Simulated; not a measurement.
ZnCdSe2 (R3m) from a database structure, relaxed with r2SCAN. It is trigonal, R3m (No. 160); a = 4.159 Å, c = 20.590 Å in the conventional setting, 25.70 Å³ an atom. Around Zn lie 4 Se at 2.44–2.51 Å; around Cd lie 4 Se at 2.61–2.64 Å; around Se lie 3 Zn at 2.51 Å and 1 Cd at 2.64 Å; around Se lie 1 Zn at 2.44 Å and 3 Cd at 2.61 Å.

The axes x, y and z are those of this cell:
```
CELL_PARAMETERS angstrom
2.07944 1.20056 6.86317
-2.07944 1.20056 6.86317
0.00000 -2.40113 6.86317
ATOMIC_POSITIONS crystal
Zn 0.49959 0.49959 0.49959
Cd 0.00183 0.00183 0.00183
Se 0.13025 0.13025 0.13025
Se 0.61833 0.61833 0.61833
```

Unstrained: PBE gives a direct gap of 0.690 eV at Γ. With r2SCAN the gap is 1.200 eV and direct, at Γ. With HSE06 the gap is 1.692 eV and direct, at Γ. Meshes: PBE 8×8×8, r2SCAN 8×8×8, HSE06 6×6×6. Strains are changes of length per length. After each strain the atoms were relaxed again with r2SCAN within the symmetry that the strain leaves, so tilts or polar shifts that break it weren't tested; points keep the names that they have in the unstrained zone. The values are computed, spin-unpolarised, and not measurements.

Question: Apply uniaxial +3.65 % along z, other directions held. How far does the gap move, against the unstrained cell?

Answer: PBE: the gap goes from 0.690 to 0.507 eV (-0.183 eV). r2SCAN: the gap goes from 1.200 to 1.005 eV (-0.195 eV). HSE06: the gap goes from 1.692 to 1.486 eV (-0.206 eV). The r2SCAN energy rises by 10.6 meV an atom.

Question: Apply isotropic -4.71 % on every length. How far does the gap move, against the unstrained cell?

Answer: PBE: the gap goes from 0.690 to 1.044 eV (+0.354 eV); with r2SCAN the top three valence levels at Γ, grouped 2+1 from the top over 183 meV, become 2+1 over 248 meV. r2SCAN: the gap goes from 1.200 to 1.578 eV (+0.378 eV). HSE06: the gap goes from 1.692 to 2.091 eV (+0.399 eV). The r2SCAN energy rises by 106.7 meV an atom.

Question: Apply isotropic +3.73 % on every length. How far does the gap move, against the unstrained cell?

Answer: PBE: the gap goes from 0.690 to 0.436 eV (-0.254 eV); with r2SCAN the top three valence levels at Γ, grouped 2+1 from the top over 183 meV, become 2+1 over 134 meV. r2SCAN: the gap goes from 1.200 to 0.924 eV (-0.276 eV). HSE06: the gap goes from 1.692 to 1.389 eV (-0.303 eV). The r2SCAN energy rises by 50.5 meV an atom.

Question: Estimate what uniaxial +1.51 % along x, other directions held does to the gap.

Answer: PBE: the gap goes from 0.690 to 0.642 eV (-0.048 eV); with r2SCAN the top three valence levels at Γ, grouped 2+1 from the top over 183 meV, become 1+1+1 over 171 meV. r2SCAN: the gap goes from 1.200 to 1.147 eV (-0.053 eV). HSE06: the gap goes from 1.692 to 1.636 eV (-0.056 eV). The r2SCAN energy rises by 1.6 meV an atom.

Spin-orbit coupling is left out.

The splittings at Γ are without spin-orbit coupling, which regroups them where it is of like size or larger.

Wall times with 4 atoms in the input: PBE single point (5 runs), 6.5 to 18 s each; r2SCAN single point (5 runs), 15 to 50 s each; HSE06 single point (5 runs), 4 to 5.6 min each. They ran on 4 threads of Arm Neoverse V1. Launch command: `dft run input.yaml --threads 4 --pin off --max-ram 4608MiB --backend cpu --events-out ev --progress --plain --runs-dir out`. The times give a sense of scale, and aren't a controlled comparison. The hosts were shared, so the times are rough. The program was a development build.
